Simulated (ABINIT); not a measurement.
Input of an ABINIT 10.8.3 (patched build) run:

File run.abi:

```
ndtset 7
getwfk -1
scalecart1 3*0.9795861087
scalecart2 3*0.9864848297
scalecart3 3*0.9932883884
scalecart4 3*1.0000000000
scalecart5 3*1.0066227096
scalecart6 3*1.0131594038
scalecart7 3*1.0196128224

pp_dirpath "./"
pseudos "Zr.GGA_PBE-JTH.xml"

acell 3.1350119617 3.1350119617 3.1350119617 Angstrom
rprim
    -0.5773502692     0.5773502692     0.5773502692
     0.5773502692    -0.5773502692     0.5773502692
     0.5773502692     0.5773502692    -0.5773502692
ntypat 1
znucl 40
natom 1
typat 1
xred
     0.0000000000     0.0000000000     0.0000000000

ecut 20.0
pawecutdg 40.0

kptopt 1
ngkpt 10 10 10
nshiftk 1
shiftk 0.0 0.0 0.0

ixc -263267
usekden 1
pawxcdev 0

nband 10
occopt 3
tsmear 0.05 eV

nstep 100
tolvrs 1.0e-7

iomode 3
prtwf 1
prtden 0
prteig 0
prtebands 0
enunit 2
```

Potentials or basis: JTH PAW PBE v2.0.

Launch:

```bash
$ abinit run.abi > log 2>&1
```

(1) Predict the equilibrium volume.

(2) Predict the pressure derivative of the bulk modulus.

## Answers

(1) 22.58 Å³/atom.

(2) 5.5 (rough: it moves with the points fitted).

Caveat: pressures at fixed basis lie under the slope of the energies; the PAW data sets were made with another functional, which shifts forces and pressure a little.

Run time: the SCAN equation of state behind this took 5.2 min of wall time on one thread of Arm Neoverse N1. The host was shared with other jobs.
